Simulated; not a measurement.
## ScB2: strain energy, fitted

ScB2, P6/mmm, a = 3.143 Å, c = 3.522 Å. The structure is a COD entry; whether it is the stable form wasn't checked. The program: PBE, PAW, 420 eV, Γ-centred 15×15×12 mesh on 3 atoms, Gaussian smearing 0.10 eV; no spin polarisation. Series: biaxial strain in the a-b plane, c and atoms relaxed; x is the strain in per cent. y is the free energy over the unstrained cell, V0 = 10.045 Å³/atom.

```
x (%) y (meV/atom)
 -4.5             ?
 -3.0         30.65
 -1.5          7.49
  0.0          0.00
  1.5          7.17
  3.0         27.90
  4.5         60.96
```

Q: Fit y = c2 x² + c3 x³ to the other rows, turn c2 into a modulus, and predict the missing energy.

A: Least squares on the rows shown. y = 3.2494 x² − 0.052782 x³. In eV per unit strain² c2 is 32.49; M is the biaxial modulus (E = M V0 ε²): 32.49 × 160.2 / (10.045) = 518 GPa. At x = -4.5 the fit asked for gives 70.61 meV/atom. The run gave 70.81 meV/atom, so the fit is 0.20 meV/atom too low, 0.28 % of the span of the series, against an rms of 0.04 meV/atom on the fitted rows. The row lies outside the fitted range. With a term in x⁴ added, a fit to the same known rows predicts 70.24 meV/atom, further off still.

Wall times with 3 atoms in the input, where recorded: PBE single point, 4.2 s; PBE cell relaxation (6 runs), 32 to 40 s each. They ran on one thread (processor not recorded). This isn't a like-for-like benchmark. The program was a development build.
